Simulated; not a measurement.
# Mg2Si under strains and displacements

Method: DFT PBE, scalar-relativistic, plane waves, PAW.

Plane waves to 420 eV, a k mesh through Γ of 10×10×10 on the computed 3-atom cell and Gaussian smearing (0.05 eV); no spin polarisation.

Reference cell:

```
Mg Si
1.0
     0.00000    3.19500    3.19500
     3.19500    0.00000    3.19500
     3.19500    3.19500    0.00000
Mg Si
2 1
Direct
  0.25000 0.25000 0.25000
  0.75000 0.75000 0.75000
  0.00000 0.00000 0.00000
```

Each variant moves atoms of this cell by the vectors given, if any (Å), and then applies a symmetric strain (tensor components, Cartesian axes). The reference cell isn't relaxed at this level. Energies are per atom at zero smearing, counted from the lowest variant. Pressure is positive in compression.

1. strain (xx yy zz yz xz xy, %) 1.21 -1.41 1.98 -0.30 1.43 0.12; moves: Mg1 (0.090, 0.053, -0.030); Mg2 (0.012, -0.071, -0.012); Si3 (-0.103, 0.019, 0.042)
2. strain (xx yy zz yz xz xy, %) -1.94 -1.94 -1.94 0.00 0.00 0.00
3. strain (xx yy zz yz xz xy, %) 1.25 1.25 1.25 0.00 0.00 0.00
4. strain (xx yy zz yz xz xy, %) -0.52 -0.15 -0.72 -0.50 0.00 0.36; moves: Mg1 (0.035, 0.000, -0.012); Mg2 (-0.016, 0.000, -0.011); Si3 (-0.019, 0.000, 0.024)
5. strain (xx yy zz yz xz xy, %) -4.24 -2.74 -2.74 0.63 0.17 0.17; moves: Mg1 (-0.076, 0.013, 0.013); Mg2 (0.087, -0.070, -0.070); Si3 (-0.011, 0.057, 0.057)
6. strain (xx yy zz yz xz xy, %) -2.09 -2.09 -2.09 0.00 0.00 0.00
7. strain (xx yy zz yz xz xy, %) -3.00 -3.00 -3.00 0.00 0.00 0.00
8. strain (xx yy zz yz xz xy, %) 3.77 3.77 3.77 0.00 0.00 0.00

| result | ΔE (meV/atom) | P (GPa) | largest force (eV/Å) | gap on mesh (eV) |
| --- | --- | --- | --- | --- |
| A | 4.9 | 2.78 | 0.00 | 0.16 |
| B | 0.0 | 0.17 | 0.23 | 0.10 |
| C | 46.8 | -5.16 | 0.00 | 0.23 |
| D | 6.7 | 3.09 | 0.00 | 0.16 |
| E | 21.0 | 5.05 | 0.00 | 0.12 |
| F | 43.5 | -0.61 | 0.95 | 0.06 |
| G | 5.1 | -2.40 | 0.00 | 0.27 |
| H | 70.2 | 6.32 | 1.26 | 0 |

Which variant gave which result?

A is 2, B is 4, C is 8, D is 6, E is 7, F is 1, G is 3, H is 5. The pressure falls as the cell grows: from the smallest volume to the largest the variants are 5, 7, 6, 2, 4, 1, 3, 8.

Cost: 8 timed runs behind this (PBE single point; inputs of 3 atoms) took 4.5 to 86 s of wall time each (median 6.4 s), on one thread (processor not recorded). Launch command: `dft run input.yaml --threads 1 --pin off --max-ram 1331MiB --backend cpu --events-out ev --progress --plain --runs-dir out`. The program was a development build.
